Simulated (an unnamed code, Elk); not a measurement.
**Code against code: Ta (Im-3m)**

```
Ta
1.0
    -1.65128    1.65128    1.65128
     1.65128   -1.65128    1.65128
     1.65128    1.65128   -1.65128
Ta
1
Direct
  0.00000 0.00000 0.00000
```

Cell and positions are as listed in the database, not relaxed. Both programs use PBEsol, scalar-relativistic bands, a 12×12×12 mesh for the density and a 20×20×20 mesh for the levels. Elk 11.2.3 with local patches: APW+lo, RKmax 7.5, extra and conduction local orbitals on the fine mesh. The unnamed code: LAPW with a basis error target of 1 meV/atom.

(1) How do the interband spectra along x compare, as means of ε₂ over windows of 3 eV (independent particles; Gaussian lines of σ = 0.15 eV in the unnamed code, Lorentzian lines of half width 0.19 eV in Elk)?

(2) And the Drude plasma energy along x?

Results:

(1) 

```json
{"window (eV)": "3 to 6", "Elk": "15.31", "unnamed code": "16.55", "unnamed code/Elk": "1.08"}
{"window (eV)": "6 to 9", "Elk": "5.01", "unnamed code": "4.65", "unnamed code/Elk": "0.93"}
{"window (eV)": "9 to 12", "Elk": "3.07", "unnamed code": "3.04", "unnamed code/Elk": "0.99"}
{"window (eV)": "12 to 15", "Elk": "2.08", "unnamed code": "2.07", "unnamed code/Elk": "1.00"}
{"window (eV)": "15 to 18", "Elk": "1.31", "unnamed code": "1.29", "unnamed code/Elk": "0.99"}
{"window (eV)": "18 to 21", "Elk": "0.54", "unnamed code": "0.50", "unnamed code/Elk": "0.92"}
{"window (eV)": "21 to 24", "Elk": "0.59", "unnamed code": "0.60", "unnamed code/Elk": "1.02"}
{"window (eV)": "24 to 27", "Elk": "0.31", "unnamed code": "0.27", "unnamed code/Elk": "0.87"}
```

Lorentzian tails move some weight between windows, most of all next to a gap or a strong peak.

(2) Elk's sum at the mesh points (smearing 0.19 eV) gives 8.51 eV, the unnamed code's at the mesh points (smearing 0.027 eV) 8.39 eV, and a sum over the unnamed code's slopes with each state quadratic over its cell 9.16 eV. Sums at mesh points hang on mesh and smearing, so their spread is mostly sampling and not basis.

Known limits: no spin-orbit coupling on heavy atoms; these sums move with the mesh, by several per cent and more for small sheets.

Wall times: PBEsol band structure in the unnamed code, 47 s on one thread of Intel Xeon 6975P-C (Granite Rapids). The hosts were shared, and the unnamed code was a development build.
